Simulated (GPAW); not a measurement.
Write an ASE script for GPAW 26.7.0 that does the following.

- Task: Born charges
- Functional: AM05
- Potentials or basis: PAW data sets generated in the run's folder for this functional
- Cutoff: 510 eV
- Basis: pw
- k mesh: 5 × 5 × 5
- Occupations: fermi-dirac, width 0.01 eV
- Spin: no spin polarisation
- Maxiter: 150
- Convergence: density=1e-06 eigenstates=1e-09
- Displacement: 0.01
- Relaxed first: cell
- Ecut relax: 600

The structure of AlP lies in POSCAR:

```
AlP
1.0
    0.0000000000      2.7255000000      2.7255000000
    2.7255000000      0.0000000000      2.7255000000
    2.7255000000      2.7255000000      0.0000000000
P Al
1 1
Direct
    0.7500000000      0.7500000000      0.7500000000
    0.0000000000      0.0000000000      0.0000000000
```

The input as run:

run.py

```python
import json
import numpy as np
from ase import Atoms
from ase.constraints import FixSymmetry
from ase.filters import FrechetCellFilter
from ase.io import read, write
from ase.optimize import BFGS
from phonopy import Phonopy
from phonopy.structure.atoms import PhonopyAtoms
from gpaw import GPAW, PW, setup_paths
from gpaw.berryphase import polarization_phase

setup_paths.insert(0, '.')

atoms = read('POSCAR')

calc = GPAW(mode=PW(600),
            xc='AM05',
            kpts={'size': (5, 5, 5), 'gamma': True},
            occupations={'name': 'fermi-dirac', 'width': 0.01},
            nbands=11,
            convergence={'density': 1e-06, 'eigenstates': 1e-09},
            maxiter=150,
            txt='gpaw.txt')
atoms.calc = calc
atoms.set_constraint(FixSymmetry(atoms))
BFGS(FrechetCellFilter(atoms), trajectory='relax.traj', logfile='-').run(fmax=0.005, steps=40)
atoms.set_constraint()
energy = atoms.get_potential_energy()
forces = atoms.get_forces()
stress = atoms.get_stress()
calc.write('gs.gpw')
write('result.traj', atoms)
print('Cell:', atoms.cell.cellpar().round(4))
print(atoms.get_scaled_positions().round(5))

n = len(atoms)
unit = PhonopyAtoms(symbols=atoms.get_chemical_symbols(), cell=atoms.cell[:], scaled_positions=atoms.get_scaled_positions())
ph = Phonopy(unit, supercell_matrix=np.eye(3, dtype=int), primitive_matrix=np.eye(3), symprec=1e-4)
ph.generate_displacements(distance=0.01, is_plusminus=True)
forces, phases = [], []
for i, move in enumerate(ph.dataset['first_atoms']):
    b = atoms.copy()
    b.positions[move['number']] += move['displacement']
    c = GPAW(mode=PW(510),
             xc='AM05',
             kpts={'size': (5, 5, 5), 'gamma': True},
             occupations={'name': 'fermi-dirac', 'width': 0.01},
             nbands=11,
             convergence={'density': 1e-06, 'eigenstates': 1e-09},
             maxiter=150,
             symmetry='off',
             txt=f'disp-{i:02d}.txt')
    b.calc = c
    f = b.get_forces()
    forces.append(f - f.mean(axis=0))
    c.write('disp.gpw', 'all')
    phases.append(polarization_phase(gpw_wfs='disp.gpw')['phase_c'])
    print(move['number'], np.round(move['displacement'], 4), 'phases', phases[-1].round(5), flush=True)

# each pair of opposite moves, with its images under the space group
ops, cell, spos = ph.symmetry.symmetry_operations, atoms.cell[:].T, atoms.get_scaled_positions()
moves, dipoles = [[] for a in atoms], [[] for a in atoms]
for move, up, down in zip(ph.dataset['first_atoms'][::2], phases[::2], phases[1::2]):
    dphi = (up - down + np.pi) % (2 * np.pi) - np.pi
    dp = dphi @ atoms.cell[:] / (2 * np.pi)  # e A
    for w, t in zip(ops['rotations'], ops['translations']):
        x = w @ spos[move['number']] + t - spos
        b = np.linalg.norm(x - x.round(), axis=1).argmin()
        R = cell @ w @ np.linalg.inv(cell)
        moves[b].append(R @ move['displacement'] * 2)
        dipoles[b].append(R @ dp)
Z = np.array([np.linalg.lstsq(np.array(u), np.array(p), rcond=None)[0].T for u, p in zip(moves, dipoles)])  # Z[a, i, j] = dp_i / du_j
ph.forces = forces
ph.produce_force_constants()
ph.symmetrize_force_constants()
H = ph.force_constants.transpose(0, 2, 1, 3).reshape((3 * n, 3 * n))
rule = Z.sum(axis=0)
print('Sum of the charges:')
print(rule.round(4))
Z -= rule / n
for a in atoms:
    print(a.symbol)
    print(Z[a.index].round(3))
w = np.repeat(atoms.get_masses()**-0.5, 3)
omega2, modes = np.linalg.eigh(H * w * w[:, None])
nu = np.sign(omega2) * abs(omega2)**0.5 * 521.4709  # cm^-1
dipoles = np.einsum('aij,ajm->mi', Z, (modes * w[:, None]).reshape((n, 3, -1)))  # e / amu^0.5
optical = np.argsort(abs(omega2))[3:]
eps_ion = sum(np.outer(dipoles[m], dipoles[m]) / omega2[m] for m in optical) * 4 * np.pi * 14.399645 / atoms.get_volume()
for m in range(3 * n):
    print(f'{nu[m]:9.2f} cm^-1  IR {(dipoles[m]**2).sum():8.4f} e^2/amu')
print('Lattice part of the dielectric tensor:')
print(eps_ion.round(3))
json.dump({'Z': Z.tolist(), 'rule': rule.tolist(), 'nu': nu.tolist(), 'ir': (dipoles**2).sum(1).tolist(), 'eps_ion': eps_ion.tolist()},
          open('born.json', 'w'))
```

Potentials or basis: PAW data sets generated in the run's folder for this functional, pw.

Command:

```bash
$ gpaw-setup -f AM05 Al P
$ OMP_NUM_THREADS=1 python run.py
```

Results of the run:

* Relaxed volume: 20.59 Å³/atom
* Relaxed cell: a = 3.876 Å, b = 3.876 Å, c = 3.876 Å, α = 60.00°, β = 60.00°, γ = 60.00°
* Space group after relaxing (to 0.05 Å): F-43m (No. 216)
* Pressure after relaxing: 0.0 GPa
* Band gap on the k mesh: 1.76 eV, indirect (least direct gap 3.16 eV)
* Born charges (mean of the diagonal): P -2.25; Al +2.25 e
* Highest phonon frequency at Γ, LO-TO splitting left out: 434 cm⁻¹

Caveat: the k mesh is coarse; the cutoff is short for stress and forces, so pressures can be off by a GPa or more; the LO-TO splitting is left out; an odd mesh through Γ misses points on the zone boundary, where band edges often lie.

Run time: 120 s on 1 thread of AMD EPYC 7B13 (Zen 3) (shared host), peak memory 0.32 GiB.
